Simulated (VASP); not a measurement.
# Hf2S (P6_3/mmc) in VASP: further runs

Runs on Hf2S. Level: PBE. Tasks: single point.

Everything below comes from runs of VASP 6.6.1. Logs are shortened: lines on timing, memory, paths and dates and some standing lists are left out, and cuts for length are marked.

## Step 1: Starting point

The structure is hexagonal, space group P6_3/mmc (No. 194). Conventional cell: a = 3.374 Å, b = 3.374 Å, c = 11.717 Å, α = 90.00°, β = 90.00°, γ = 120.00°. Hf (site symmetry 3m) is surrounded by 3 S at 2.62 Å. Around S (site symmetry -6m2) lie 6 Hf at 2.62 Å.

The cell comes from a database or a generator and needn't be the stable form of this composition.

## Step 2: Single point, PBE

INCAR reads:

```
SYSTEM = Hf2S
PREC = Normal
ENCUT = 520
EDIFF = 1E-6
ISMEAR = 0
SIGMA = 0.05
LREAL = .FALSE.
LASPH = .TRUE.
NELM = 100
ALGO = Normal
ISIF = 2
LWAVE = .FALSE.
LCHARG = .FALSE.
GGA = PE
ADDGRID = .FALSE.
```

KPOINTS reads:

```
Automatic mesh
0
G
  11 11 3
  0 0 0
```

POSCAR reads:

```
Hf2S
1.0
    3.3742737662      0.0000000000      0.0000000000
   -1.6871368831      2.9222068008      0.0000000000
    0.0000000000      0.0000000000     11.7174070300
Hf S
4 2
Direct
    0.3555060000      0.6688590000      0.1034750000
    0.6573870000      0.3432080000      0.6028070000
    0.3438500000      0.6704770000      0.3966400000
    0.6662110000      0.3415440000      0.9034230000
   -0.0096370000      0.0119550000      0.2488950000
   -0.0151330000     -0.0048440000      0.7528780000
```

Potentials or basis: VASP PAW PBE potentials, release 64 (Hf_pv, S).

Command:

```
$ cat potpaw_PBE.64/Hf_pv/POTCAR potpaw_PBE.64/S/POTCAR > POTCAR
$ mpirun -np 1 vasp_std > vasp.out
```

OUTCAR:

```text
SYSTEM = Hf2S
   PREC = Normal
   ENCUT = 520
   EDIFF = 1E-6
   ISMEAR = 0
   LREAL = .FALSE.
   LASPH = .TRUE.
   NELM = 100
   ISIF = 2
   GGA = PE

 Found    182 irreducible k-points:

 Following reciprocal coordinates:
            Coordinates               Weight
  0.000000  0.000000  0.000000      1.000000
  0.090909  0.000000  0.000000      2.000000
  0.000000  0.090909  0.000000      2.000000
 -0.090909  0.090909  0.000000      2.000000
  0.181818 -0.000000  0.000000      2.000000
  0.000000  0.181818  0.000000      2.000000
   k-points           NKPTS =    182   k-points in BZ     NKDIM =    182   number of bands    NBANDS=     31
   number of dos      NEDOS =    301   number of ions     NIONS =      6
   total plane-waves  NPLWV =  28000
   dimension x,y,z NGX =    20 NGY =   20 NGZ =   70
   dimension x,y,z NGXF=    40 NGYF=   40 NGZF=  140
   ions per type =               4   2
   NGX,Y,Z   is equivalent  to a cutoff of   9.85,  9.85,  9.93 a.u.
   NGXF,Y,Z  is equivalent  to a cutoff of  19.71, 19.71, 19.86 a.u.
 SYSTEM =  Hf2S
   PREC   = normal    normal or accurate (medium, high low for compatibility)
   ISTART =      0    job   : 0-new  1-cont  2-samecut
   ICHARG =      2    charge: 1-file 2-atom 10-const
   ISPIN  =      1    spin polarized calculation?
   LNONCOLLINEAR =      F non collinear calculations
   LSORBIT =      F    spin-orbit coupling
   LASPH  =      T    aspherical Exc in radial PAW
   ENCUT  =  520.0 eV  38.22 Ry    6.18 a.u.   6.27  6.27 21.79*2*pi/ulx,y,z
   NELM   =    100;   NELMIN=  2; NELMDL= -5     # of ELM steps
   EDIFF  = 0.1E-05   stopping-criterion for ELM
   LREAL  =      F    real-space projection
   EDIFFG = 0.1E-04   stopping-criterion for IOM
   NSW    =      0    number of steps for IOM
   IBRION =     -1    ionic relax: 0-MD 1-quasi-New 2-CG
   NFREE  =      0    steps in history (QN), initial steepest desc. (CG)
   ISIF   =      2    stress and relaxation
   ISYM   =      2    0-nonsym 1-usesym 2-fastsym
   POTIM  = 0.5000    time-step for ionic-motion
   TEBEG  =    0.0;   TEEND  =   0.0 temperature during run
   PSTRESS=    0.0 pullay stress
   NELECT =      52.0000    total number of electrons
   NUPDOWN=      -1.0000    fix difference up-down
   EMIN   =  10.00;   EMAX   =-10.00  energy-range for DOS
   EFERMI =   0.00;   METHOD = LEGACY
   ISMEAR =     0;   SIGMA  =   0.05  broadening in eV -4-tet -1-fermi 0-gaus
   EFERMI_NEDOS =   21; number of points for ismear=-14 and -15
   IALGO  =     38    algorithm
   IMIX   =      4    mixing-type and parameters
     AMIX     =   0.40;   BMIX     =  1.00
     AMIX_MAG =   1.60;   BMIX_MAG =  1.00
  volume/ion in A,a.u.               =      19.26       129.95
  Fermi-wavevector in a.u.,A,eV,Ry     =   1.254590  2.370831 21.415503  1.573995
  Thomas-Fermi vector in A             =   2.388387
   LORBIT       =      0    0 simple, 1 ext, 2 COOP (PROOUT), +10 PAW based schemes
   GGA     = PE    functional components
   LHFCALC =     F    Hartree Fock is set to
   AEXX    =    0.0000 exact exchange contribution
   IVDW    =     0    specifies the selected vdW correction
   LEPSILON=     F    determine dielectric tensor
   LRPA    =     F    only Hartree local field effects (RPA)
 non-spin polarized calculation
 Gauss-broadening in eV      SIGMA  =   0.05
  energy-cutoff  :      520.00
  volume of cell :      115.54
 maximum number of plane-waves:      3139
   NGX = 13   NGY = 13   NGZ = 43

 number of electron      52.0000005 magnetization

 Free energy of the ion-electron system (eV)
  ---------------------------------------------------
  ext. energy  EPLUGINS =         0.00000000
  ---------------------------------------------------
  free energy    TOTEN  =       -54.04031471 eV

  energy without entropy =      -54.03667643  energy(sigma->0) =      -54.03849557

 E-fermi :   6.4413     XC(G=0): -11.3846

 val. band max:        6.4247046381   @ k =   0.0909   0.2727   0.0000
 cond. band min:       6.4429210782   @ k =  -0.0909   0.4545   0.0000
 fundamental gap:      0.0182164400
 Fermi energy:         6.4413493388

 k-point     1 :       0.0000    0.0000    0.0000
  band No.  band energies     occupation
      1     -24.8658      2.00000
      2     -24.7362      2.00000
      3     -24.4488      2.00000
      4     -24.3707      2.00000
      5     -24.3613      2.00000
      6     -24.3163      2.00000
[... 23 lines left out ...]
     30       7.1561      0.00000
     31       7.3931      0.00000

 k-point     2 :       0.0909    0.0000    0.0000
  band No.  band energies     occupation
      1     -24.8547      2.00000
      2     -24.7278      2.00000
      3     -24.4733      2.00000
      4     -24.3809      2.00000
      5     -24.3761      2.00000
      6     -24.3487      2.00000
[... 23 lines left out ...]
     30       7.2898      0.00000
     31       7.5910      0.00000

 k-point     3 :       0.0000    0.0909    0.0000
  band No.  band energies     occupation
      1     -24.8544      2.00000
      2     -24.7276      2.00000
      3     -24.4757      2.00000
      4     -24.3826      2.00000
      5     -24.3743      2.00000
      6     -24.3508      2.00000
[... 23 lines left out ...]
     30       7.2966      0.00000
     31       7.6166      0.00000

 k-point     4 :      -0.0909    0.0909    0.0000
  band No.  band energies     occupation
      1     -24.8540      2.00000
      2     -24.7273      2.00000
      3     -24.4792      2.00000
      4     -24.3865      2.00000
      5     -24.3706      2.00000
      6     -24.3549      2.00000
[... 23 lines left out ...]
     30       7.2465      0.00000
     31       7.6160      0.00000

 k-point     5 :       0.1818   -0.0000    0.0000
  band No.  band energies     occupation
      1     -24.8255      2.00000
      2     -24.7071      2.00000
      3     -24.5402      2.00000
      4     -24.4596      2.00000
      5     -24.4003      2.00000
      6     -24.3929      2.00000
[... 23 lines left out ...]
     30       7.7156      0.00000
     31       8.0582      0.00000

 k-point     6 :       0.0000    0.1818    0.0000
  band No.  band energies     occupation
      1     -24.8241      2.00000
      2     -24.7062      2.00000
      3     -24.5457      2.00000
      4     -24.4646      2.00000
      5     -24.3987      2.00000
      6     -24.3897      2.00000
[... 23 lines left out ...]
     30       7.7150      0.00000
     31       8.0841      0.00000

 [... further k-points ...]

------------------------ aborting loop because EDIFF is reached ----------------------------------------

  FORCE on cell =-STRESS in cart. coord.  units (eV):
  Direction    XX          YY          ZZ          XY          YZ          ZX
  --------------------------------------------------------------------------------------
  -------------------------------------------------------------------------------------
  Total        0.8901582      1.3143231      1.7464074      0.0961645      0.0725436      0.0412658
  in kB       12.3439737     18.2259403     24.2177256      1.3335298      1.0059737      0.5722393
  external PRESSURE =      18.2625465 kB  Pullay stress =       0.0000000 kB

 VOLUME and BASIS-vectors are now :
 -----------------------------------------------------------------------------
  energy-cutoff  :      520.00
  volume of cell :      115.54
      direct lattice vectors                 reciprocal lattice vectors
     3.374273766  0.000000000  0.000000000     0.296360067  0.171103565  0.000000000
    -1.687136883  2.922206801  0.000000000     0.000000000  0.342207129  0.000000000
     0.000000000  0.000000000 11.717407030     0.000000000  0.000000000  0.085343114

 POSITION                                       TOTAL-FORCE (eV/Angst)
 -----------------------------------------------------------------------------------
      0.07112      1.95454      1.21246        -0.650243      0.091447     -0.266728
      1.63916      1.00292      7.06333         0.109729     -0.193022     -0.161597
      0.02906      1.95927      4.64759        -0.381687      0.089318      0.464761
      1.67175      0.99806     10.58578         0.040068     -0.176554     -0.285043
      3.32159      0.03493      2.91640         0.751193     -0.109487      0.266368
      1.64425      2.90805      8.82178         0.130941      0.298298     -0.017760
 -----------------------------------------------------------------------------------
    total drift:                                0.000016     -0.000410     -0.000046

  FREE ENERGIE OF THE ION-ELECTRON SYSTEM (eV)
  ---------------------------------------------------
  free  energy   TOTEN  =       -54.0403147141 eV

  energy  without entropy=      -54.0366764315  energy(sigma->0) =      -54.03849557
```

It took 3 min on 1 thread of Intel Xeon 6975P-C (Granite Rapids), shared host; peak memory 0.56 GiB.

These settings aren't checked as converged: the numbers below hold their error.

What came out:

- Free energy: -54.0403 eV
- Pressure: 1.8 GPa
- Largest force: 0.805 eV/Å
- Band gap on the k mesh: none (metal or under the smearing width)

## Step 3: Single point, PBE

Edit INCAR of step 2 so:

```diff
@@ -1,3 +1,3 @@
 SYSTEM = Hf2S
-PREC = Normal
+PREC = Accurate
 ENCUT = 520
@@ -6,3 +6,3 @@
 SIGMA = 0.05
-LREAL = .FALSE.
+LREAL = Auto
 LASPH = .TRUE.
```

KPOINTS is that of step 2.

POSCAR reads:

```
Hf2S
1.0
    3.3742737662      0.0000000000      0.0000000000
   -1.6871368831      2.9222068008      0.0000000000
    0.0000000000      0.0000000000     11.7174070300
Hf S
4 2
Direct
    0.3333333333      0.6666666667      0.1001883600
    0.6666666667      0.3333333333      0.6001883600
    0.3333333333      0.6666666667      0.3998116400
    0.6666666667      0.3333333333      0.8998116400
    0.0000000000      0.0000000000      0.2500000000
    0.0000000000      0.0000000000      0.7500000000
```

Potentials or basis: VASP PAW PBE potentials, release 64 (Hf_pv, S).

Command:

```
$ cat potpaw_PBE.64/Hf_pv/POTCAR potpaw_PBE.64/S/POTCAR > POTCAR
$ mpirun -np 1 vasp_std > vasp.out
```

It took 95 s on 1 thread of Intel Xeon 6975P-C (Granite Rapids), shared host; peak memory 0.28 GiB.

The run converged, but some of its settings lie outside the range that counts as converged, so its numbers aren't taken as properties of the crystal.

What came out:

```
Free energy            : -54.1253 eV
Pressure               : 1.6 GPa
Largest force          : 0.038 eV/Å
Band gap on the k mesh : none (metal or under the smearing width)
```

## Step 4: Single point, PBE

INCAR is that of step 3.

KPOINTS is that of step 3.

POSCAR reads:

```
Hf2S
1.0
    3.3742737662      0.0000000000      0.0000000000
   -1.6871368831      2.9222068008      0.0000000000
    0.0000000000      0.0000000000     11.7174070300
Hf S
4 2
Direct
    0.3555060000      0.6688590000      0.1034750000
    0.6573870000      0.3432080000      0.6028070000
    0.3438500000      0.6704770000      0.3966400000
    0.6662110000      0.3415440000      0.9034230000
   -0.0096370000      0.0119550000      0.2488950000
   -0.0151330000     -0.0048440000      0.7528780000
```

Command:

```
$ cat potpaw_PBE.64/Hf_pv/POTCAR potpaw_PBE.64/S/POTCAR > POTCAR
$ mpirun -np 1 vasp_std > vasp.out
```

It took 9.9 min on 1 thread of Intel Xeon 6975P-C (Granite Rapids), shared host; peak memory 0.53 GiB.

These settings aren't checked as converged: the numbers below hold their error.

What came out:

- Free energy: -54.0418 eV
- Pressure: 1.8 GPa
- Largest force: 0.803 eV/Å
- Band gap on the k mesh: none (metal or under the smearing width)

## Step 5: Single point, PBE

Edit INCAR of step 4 so:

```diff
@@ -3,6 +3,6 @@
 ENCUT = 520
-EDIFF = 1E-6
+EDIFF = 1E-4
 ISMEAR = 0
 SIGMA = 0.05
-LREAL = Auto
+LREAL = .FALSE.
 LASPH = .TRUE.
```

KPOINTS is that of step 4.

POSCAR reads:

```
Hf2S
1.0
    3.3742737662      0.0000000000      0.0000000000
   -1.6871368831      2.9222068008      0.0000000000
    0.0000000000      0.0000000000     11.7174070300
Hf S
4 2
Direct
    0.3333333333      0.6666666667      0.1001883600
    0.6666666667      0.3333333333      0.6001883600
    0.3333333333      0.6666666667      0.3998116400
    0.6666666667      0.3333333333      0.8998116400
    0.0000000000      0.0000000000      0.2500000000
    0.0000000000      0.0000000000      0.7500000000
```

Command:

```
$ cat potpaw_PBE.64/Hf_pv/POTCAR potpaw_PBE.64/S/POTCAR > POTCAR
$ mpirun -np 1 vasp_std > vasp.out
```

It took 48 s on 1 thread of Intel Xeon 6975P-C (Granite Rapids), shared host; peak memory 0.3 GiB.

These settings aren't checked as converged: the numbers below hold their error.

What came out:

```yaml
Free_energy: -54.1238 eV
Pressure: 1.5 GPa
Largest_force: 0.037 eV/Å
Band_gap_on_the_k_mesh: none (metal or under the smearing width)
```

## Step 6: The reference run

An earlier run on the cell as given: functional PBEsol; potentials or basis VASP PAW PBE potentials, release 64 (Hf_pv, S); cutoff 520 eV; k mesh 9 × 9 × 3; occupations fermi-dirac, width 0.05 eV; no spin polarisation.

- Pressure: -3.3 GPa
- Largest force: 0.158 eV/Å
- Band gap on the k mesh: none (metal or under the smearing width)
